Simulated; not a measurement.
Relaxed structure of (CH3)2NH on the (100) surface of InP, one molecule per 59.8 Å² (the molecule's atoms stand last):

```xyz
34
Lattice="7.7337 0.0000 0.0000 0.0000 7.7337 0.0000 0.0000 0.0000 25.0351" Properties=species:S:1:pos:R:3 pbc="T T T"
In    1.9334    1.9334    8.0000
In    1.9334    5.8003    8.0000
In    5.8003    1.9334    8.0000
In    5.8003    5.8003    8.0000
P     3.8669    3.8669    8.0000
P     3.8669    0.0000    8.0000
P     0.0000    3.8669    8.0000
P     0.0000    0.0000    8.0000
In    3.8593    3.8639   10.7537
In    3.8705   -0.0064   10.7564
In   -0.0020    3.8722   10.7620
In    0.0101    0.0040   10.7516
P     5.8019    5.7939   10.6932
P     5.8040    1.9365   10.7335
P     1.9307    5.7938   10.7757
P     1.9365    1.9389   10.6911
In    5.8007    5.8065   13.3259
In    5.7954    1.9521   13.4056
In    1.9365    5.8342   13.5403
In    1.9301    1.9481   13.3331
P     0.0969    0.1106   13.5299
P    -0.1272    3.9446   13.5772
P     3.9875   -0.0662   13.5376
P     3.7693    3.7701   13.5528
C     3.1706    5.8830   16.6463
N     1.9146    5.5071   15.9908
C     0.7280    6.0517   16.6554
H     3.1654    5.6270   17.7201
H     3.3291    6.9633   16.5335
H     3.9988    5.3615   16.1517
H     1.8419    4.4867   15.9400
H     0.7124    5.8022   17.7302
H    -0.1684    5.6454   16.1709
H     0.7167    7.1426   16.5371
```

Level of theory: DFT PBE+D3(BJ), scalar-relativistic, plane waves, PAW. Cutoff 420 eV; k points 3×3×1 on the computed 34-atom cell (Γ-centred); Gaussian smearing, width 0.10 eV; no spin polarisation. A dipole correction removes the field between periodic images along c.

The slab and the molecular layer are also computed alone at these places.

Problem. How does the adsorption energy per molecule split into interaction and deformation?

Solution. E_ads = -0.870 eV: interaction of the rigid parts -0.941 eV, deformation of the slab +0.062 eV, deformation of the molecule with its lateral interactions +0.009 eV.

Problem. How much charge moves across the plane at z = 14.76 Å, midway between slab and molecule?

Solution. About 0.07 electrons a cell move down to the slab; half the integral of |Δρ| is 0.47 e.

Spin polarisation was left out, and a magnetic state may lie lower.

The reference crystal is the rock-salt form of InP, which isn't its usual structure.

Wall times, where recorded: PBE+D3(BJ) cell relaxation (2 atoms), 4.3 s; PBE+D3(BJ) single point (3 runs, 10 to 34 atoms), 12 to 64 s each; PBE+D3(BJ) relaxation (5 runs, 10 to 34 atoms), 37 s to 63 min each. They ran on 4 threads of various Arm Neoverse and Intel Xeon processors. Launch command of the longest: `dft run input.yaml --threads 4 --pin off --max-ram 10240MiB --backend cpu --events-out ev --progress --plain --runs-dir out`. This isn't a like-for-like benchmark. The hosts were shared, so the times are rough. The program was a development build.
